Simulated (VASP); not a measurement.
# Cr (P6_3/mmc) in VASP: notebook

Runs on Cr. Level: PBEsol. Tasks: single point.

All numbers are computed with VASP 6.6.1; they aren't measurements. Logs are shortened: lines on timing, memory, paths and dates and some standing lists are left out, and cuts for length are marked.

### 1 The crystal as given

The structure is hexagonal, space group P6_3/mmc (No. 194). The conventional cell has a = 2.714 Å, b = 2.714 Å, c = 4.410 Å, α = 90.00°, β = 90.00°, γ = 120.00°. Cr (site symmetry -6m2) has 12 Cr at 2.71 Å as nearest neighbours.

This isn't the form of Cr at room conditions, which is bcc.

### 2 Single point, PBEsol, collinear spin, ferromagnetic start

INCAR reads:

```
SYSTEM = Cr
ADDGRID = .FALSE.
ALGO = Normal
EDIFF = 1E-6
ENCUT = 300
GGA = PS
ISIF = 2
ISMEAR = 1
ISPIN = 2
LASPH = .TRUE.
LCHARG = .FALSE.
LMAXMIX = 4
LORBIT = 11
LREAL = .FALSE.
LWAVE = .FALSE.
MAGMOM = 3 3
NELM = 100
PREC = Accurate
SIGMA = 0.1
```

KPOINTS reads:

```
k-points
0
G
  12 12 7
  0 0 0
```

POSCAR reads:

```
Cr
1.0
    2.7140000000      0.0000000000      0.0000000000
   -1.3570000000      2.3503929459      0.0000000000
    0.0000000000      0.0000000000      4.4100000000
Cr
2
Direct
    0.6666666667      0.3333333333      0.7500000000
    0.3333333333      0.6666666667      0.2500000000
```

Potentials or basis: VASP PAW PBE potentials, release 64 (Cr_pv).

Started as:

```bash
$ cat potpaw_PBE.64/Cr_pv/POTCAR > POTCAR
$ mpirun -np 1 vasp_std > vasp.out
```

OUTCAR:

```text
SYSTEM = Cr
   EDIFF = 1E-6
   ENCUT = 300
   GGA = PS
   ISIF = 2
   ISMEAR = 1
   ISPIN = 2
   LASPH = .TRUE.
   LORBIT = 11
   LREAL = .FALSE.
   NELM = 100
   PREC = Accurate

 Found     76 irreducible k-points:

 Following reciprocal coordinates:
            Coordinates               Weight
  0.000000  0.000000  0.000000      1.000000
  0.083333 -0.000000  0.000000      6.000000
  0.166667 -0.000000  0.000000      6.000000
  0.250000 -0.000000  0.000000      6.000000
  0.333333 -0.000000  0.000000      6.000000
  0.416667  0.000000  0.000000      6.000000
   k-points           NKPTS =     76   k-points in BZ     NKDIM =     76   number of bands    NBANDS=     19
   number of dos      NEDOS =    301   number of ions     NIONS =      2
   total plane-waves  NPLWV =   7168
   dimension x,y,z NGX =    16 NGY =   16 NGZ =   28
   dimension x,y,z NGXF=    32 NGYF=   32 NGZF=   56
   ions per type =               2
   NGX,Y,Z   is equivalent  to a cutoff of   9.80,  9.80, 10.56 a.u.
   NGXF,Y,Z  is equivalent  to a cutoff of  19.60, 19.60, 21.11 a.u.
 SYSTEM =  Cr
   PREC   = accura    normal or accurate (medium, high low for compatibility)
   ISTART =      0    job   : 0-new  1-cont  2-samecut
   ICHARG =      2    charge: 1-file 2-atom 10-const
   ISPIN  =      2    spin polarized calculation?
   LNONCOLLINEAR =      F non collinear calculations
   LSORBIT =      F    spin-orbit coupling
   LASPH  =      T    aspherical Exc in radial PAW
   ENCUT  =  300.0 eV  22.05 Ry    4.70 a.u.   3.83  3.83  6.23*2*pi/ulx,y,z
   NELM   =    100;   NELMIN=  2; NELMDL= -5     # of ELM steps
   EDIFF  = 0.1E-05   stopping-criterion for ELM
   LREAL  =      F    real-space projection
   EDIFFG = 0.1E-04   stopping-criterion for IOM
   NSW    =      0    number of steps for IOM
   IBRION =     -1    ionic relax: 0-MD 1-quasi-New 2-CG
   NFREE  =      0    steps in history (QN), initial steepest desc. (CG)
   ISIF   =      2    stress and relaxation
   ISYM   =      2    0-nonsym 1-usesym 2-fastsym
   POTIM  = 0.5000    time-step for ionic-motion
   TEBEG  =    0.0;   TEEND  =   0.0 temperature during run
   PSTRESS=    0.0 pullay stress
   NELECT =      24.0000    total number of electrons
   NUPDOWN=      -1.0000    fix difference up-down
   EMIN   =  10.00;   EMAX   =-10.00  energy-range for DOS
   EFERMI =   0.00;   METHOD = LEGACY
   ISMEAR =     1;   SIGMA  =   0.10  broadening in eV -4-tet -1-fermi 0-gaus
   EFERMI_NEDOS =   21; number of points for ismear=-14 and -15
   IALGO  =     38    algorithm
   IMIX   =      4    mixing-type and parameters
     AMIX     =   0.40;   BMIX     =  1.00
     AMIX_MAG =   1.60;   BMIX_MAG =  1.00
  volume/ion in A,a.u.               =      14.07        94.92
  Fermi-wavevector in a.u.,A,eV,Ry     =   1.552681  2.934142 32.801180  2.410819
  Thomas-Fermi vector in A             =   2.657021
   LORBIT       =     11    0 simple, 1 ext, 2 COOP (PROOUT), +10 PAW based schemes
   GGA     = PS    functional components
   LHFCALC =     F    Hartree Fock is set to
   AEXX    =    0.0000 exact exchange contribution
   IVDW    =     0    specifies the selected vdW correction
   LEPSILON=     F    determine dielectric tensor
   LRPA    =     F    only Hartree local field effects (RPA)
 spin polarized calculation
 Methfessel and Paxton  Order N= 1 SIGMA  =   0.10
  energy-cutoff  :      300.00
  volume of cell :       28.13
 maximum number of plane-waves:       342
 NGX is ok and might be reduce to    16
   NGX =  7   NGY =  7   NGZ = 13

 number of electron      23.9999996 magnetization       1.8659197

 Free energy of the ion-electron system (eV)
  ---------------------------------------------------
  ext. energy  EPLUGINS =         0.00000000
  ---------------------------------------------------
  free energy    TOTEN  =       -18.91257582 eV

  energy without entropy =      -18.91272090  energy(sigma->0) =      -18.91262418

 E-fermi :   8.1487     XC(G=0): -12.6938

 val. band max:        8.1450694902   @ k =   0.2500  -0.0000   0.0000
 cond. band min:       8.1495010828   @ k =   0.0000   0.0000   0.4286
 fundamental gap:      0.0044315925
 Fermi energy:         8.1486567489

 spin component 1

 k-point     1 :       0.0000    0.0000    0.0000
  band No.  band energies     occupation
      1     -35.1721      1.00000
      2     -34.8288      1.00000
      3     -34.8288      1.00000
      4     -34.7615      1.00000
      5     -34.7615      1.00000
      6     -34.6809      1.00000
[... 11 lines left out ...]
     18       9.5164     -0.00000
     19      15.0005      0.00000

 k-point     2 :       0.0833   -0.0000    0.0000
  band No.  band energies     occupation
      1     -35.1612      1.00000
      2     -34.8526      1.00000
      3     -34.8365      1.00000
      4     -34.7868      1.00000
      5     -34.7655      1.00000
      6     -34.6858      1.00000
[... 11 lines left out ...]
     18      10.3952      0.00000
     19      15.0014      0.00000

 k-point     3 :       0.1667   -0.0000    0.0000
  band No.  band energies     occupation
      1     -35.1308      1.00000
      2     -34.9195      1.00000
      3     -34.8570      1.00000
      4     -34.8544      1.00000
      5     -34.7765      1.00000
      6     -34.6989      1.00000
[... 11 lines left out ...]
     18      11.7729      0.00000
     19      14.9942      0.00000

 k-point     4 :       0.2500   -0.0000    0.0000
  band No.  band energies     occupation
      1     -35.0843      1.00000
      2     -35.0113      1.00000
      3     -34.9450      1.00000
      4     -34.8848      1.00000
      5     -34.7924      1.00000
      6     -34.7205      1.00000
[... 11 lines left out ...]
     18      13.3040      0.00000
     19      14.9912      0.00000

 k-point     5 :       0.3333   -0.0000    0.0000
  band No.  band energies     occupation
      1     -35.1025      1.00000
      2     -35.0323      1.00000
      3     -35.0302      1.00000
      4     -34.9113      1.00000
      5     -34.8085      1.00000
      6     -34.7498      1.00000
[... 11 lines left out ...]
     18      14.9236      0.00000
     19      15.0149      0.00000

 k-point     6 :       0.4167    0.0000    0.0000
  band No.  band energies     occupation
      1     -35.1714      1.00000
      2     -35.0951      1.00000
      3     -34.9801      1.00000
      4     -34.9302      1.00000
      5     -34.8209      1.00000
      6     -34.7817      1.00000
[... 11 lines left out ...]
     18      13.9739      0.00000
     19      15.0094      0.00000

 [... further k-points ...]

 spin component 2

 k-point     1 :       0.0000    0.0000    0.0000
  band No.  band energies     occupation
      1     -34.3761      1.00000
      2     -33.9469      1.00000
      3     -33.9469      1.00000
      4     -33.8784      1.00000
      5     -33.8784      1.00000
      6     -33.8742      1.00000
[... 11 lines left out ...]
     18      10.3943      0.00000
     19      15.9713      0.00000

 k-point     2 :       0.0833   -0.0000    0.0000
  band No.  band energies     occupation
      1     -34.3649      1.00000
      2     -33.9714      1.00000
      3     -33.9548      1.00000
      4     -33.9044      1.00000
      5     -33.8825      1.00000
      6     -33.8791      1.00000
[... 11 lines left out ...]
     18      11.1181      0.00000
     19      15.9707      0.00000

 k-point     3 :       0.1667   -0.0000    0.0000
  band No.  band energies     occupation
      1     -34.3337      1.00000
      2     -34.0398      1.00000
      3     -33.9757      1.00000
      4     -33.9736      1.00000
      5     -33.8936      1.00000
      6     -33.8924      1.00000
[... 11 lines left out ...]
     18      12.4201      0.00000
     19      15.9789      0.00000

 k-point     4 :       0.2500   -0.0000    0.0000
  band No.  band energies     occupation
      1     -34.2862      1.00000
      2     -34.1340      1.00000
      3     -34.0663      1.00000
      4     -34.0041      1.00000
      5     -33.9144      1.00000
      6     -33.9099      1.00000
[... 11 lines left out ...]
     18      13.9068      0.00000
     19      16.0248      0.00000

 k-point     5 :       0.3333   -0.0000    0.0000
  band No.  band energies     occupation
      1     -34.2307      1.00000
      2     -34.2276      1.00000
      3     -34.1556      1.00000
      4     -34.0312      1.00000
      5     -33.9443      1.00000
      6     -33.9262      1.00000
[... 11 lines left out ...]
     18      15.4882      0.00000
     19      15.9167      0.00000

 k-point     6 :       0.4167    0.0000    0.0000
  band No.  band energies     occupation
      1     -34.2982      1.00000
      2     -34.2198      1.00000
      3     -34.1795      1.00000
      4     -34.0506      1.00000
      5     -33.9769      1.00000
      6     -33.9389      1.00000
[... 11 lines left out ...]
     18      14.5269      0.00000
     19      16.2012      0.00000

 [... further k-points ...]

------------------------ aborting loop because EDIFF is reached ----------------------------------------

  FORCE on cell =-STRESS in cart. coord.  units (eV):
  Direction    XX          YY          ZZ          XY          YZ          ZX
  --------------------------------------------------------------------------------------
  -------------------------------------------------------------------------------------
  Total       -5.9524386     -5.9524386     -5.2768636      0.0000000      0.0000000      0.0000000
  in kB     -339.0131931   -339.0131931   -300.5367176      0.0000000      0.0000000      0.0000000
  external PRESSURE =    -326.1877013 kB  Pullay stress =       0.0000000 kB

 VOLUME and BASIS-vectors are now :
 -----------------------------------------------------------------------------
  energy-cutoff  :      300.00
  volume of cell :       28.13
      direct lattice vectors                 reciprocal lattice vectors
     2.714000000  0.000000000  0.000000000     0.368459838  0.212730387  0.000000000
    -1.357000000  2.350392946  0.000000000     0.000000000  0.425460773  0.000000000
     0.000000000  0.000000000  4.410000000     0.000000000  0.000000000  0.226757370

 POSITION                                       TOTAL-FORCE (eV/Angst)
 -----------------------------------------------------------------------------------
      1.35700      0.78346      3.30750         0.000000     -0.000000      0.000000
     -0.00000      1.56693      1.10250         0.000000      0.000000      0.000000
 -----------------------------------------------------------------------------------
    total drift:                               -0.000000      0.000000     -0.000000

  FREE ENERGIE OF THE ION-ELECTRON SYSTEM (eV)
  ---------------------------------------------------
  free  energy   TOTEN  =       -18.9125758217 eV

  energy  without entropy=      -18.9127209015  energy(sigma->0) =      -18.91262418

 total charge

# of ion       s       p       d       tot
------------------------------------------
    1        0.376   6.283   4.050  10.708
    2        0.376   6.283   4.050  10.708
--------------------------------------------------
tot          0.752  12.565   8.100  21.417

 magnetization (x)

# of ion       s       p       d       tot
------------------------------------------
    1        0.001   0.025   0.835   0.861
    2        0.001   0.025   0.835   0.861
--------------------------------------------------
tot          0.002   0.051   1.670   1.722
```

Wall time 25 s (1 thread of Intel Xeon Platinum 8488C (Sapphire Rapids), shared host); peak memory 0.14 GiB.

These settings aren't checked as converged: the numbers below hold their error.

What came out:

```yaml
Free_energy: -18.9126 eV
Band_gap_on_the_k_mesh: none (metal or under the smearing width)
Net_moment: 1.87 μB per cell
Site_moments: Cr +0.86 μB
Valence_electrons_inside_the_program's_atomic_spheres: Cr 10.71
```

Caveat: the cutoff is under 1.25 times the usual one of these potentials, so pressure, stress and relaxed cells hold a basis-set (Pulay) error; the pressure on the cell as given is tens of GPa; the PAW data sets were made with another functional, which shifts forces and pressure a little.

(Continued in part 2 of 2.)
